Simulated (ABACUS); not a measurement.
Crystal: AlAs.

```
As Al
1.0
     0.00000    2.83040    2.83040
     2.83040    0.00000    2.83040
     2.83040    2.83040    0.00000
As Al
1 1
Direct
  0.75000 0.75000 0.75000
  0.00000 0.00000 0.00000
```

| Property | Result |
| --- | --- |
| Program | ABACUS 3.10.1 |
| Task | single point |
| Functional | PBE |
| Potentials or basis | PseudoDojo NC SR 0.4.1 PBE standard |
| Cutoff | 1361 eV |
| Density cutoff | 5442 eV |
| Basis | DZP LCAO (the cutoffs set its grid) |
| k mesh | 8 × 8 × 8 |
| Occupations | fermi-dirac, width 0.05 eV |
| Spin | no spin polarisation |

On this cell: pressure 3.5 GPa; largest force zero by symmetry; band gap on the k mesh 1.48 eV, indirect (least direct gap 2.34 eV).

The same run follows on a disturbed copy (atoms moved at random, drawn with an rms of 0.05 Å):

```xyz
2
Lattice="0.0000 2.8304 2.8304 2.8304 0.0000 2.8304 2.8304 2.8304 0.0000" Properties=species:S:1:pos:R:3 pbc="T T T"
As    4.2158    4.2030    4.2431
Al   -0.0163    0.0089   -0.0415
```

Q: What changes?

A: The energy moves by +11.6 meV/atom; pressure 3.7 GPa; largest force 0.721 eV/Å; band gap on the k mesh 1.30 eV, indirect (least direct gap 2.17 eV).

Forces in eV/Å, atoms in the order of the input:
```
As   0.201  0.547 -0.425
Al  -0.201 -0.547  0.425
```

Stress tensor (GPa, compression positive):
```
 3.74  1.38 -1.79
 1.38  3.62 -0.61
-1.79 -0.61  3.67
```

Caveats: the atomic orbitals were generated for these runs and aren't a published set; the basis of atomic orbitals isn't converged, which shifts pressures, moduli and gaps.

A k mesh can miss the band edges.

Timing: of two timed runs behind this (PBE single point; inputs of 2 atoms), the shorter took 5.2 s of wall time and the longer 8 s, on 4 MPI ranks of Intel Xeon at 2.8 GHz (Skylake/Cascade Lake). Launch command: `OMP_NUM_THREADS=1 mpirun -np 4 abacus > log`. The hosts were shared with other jobs, which can slow a run.
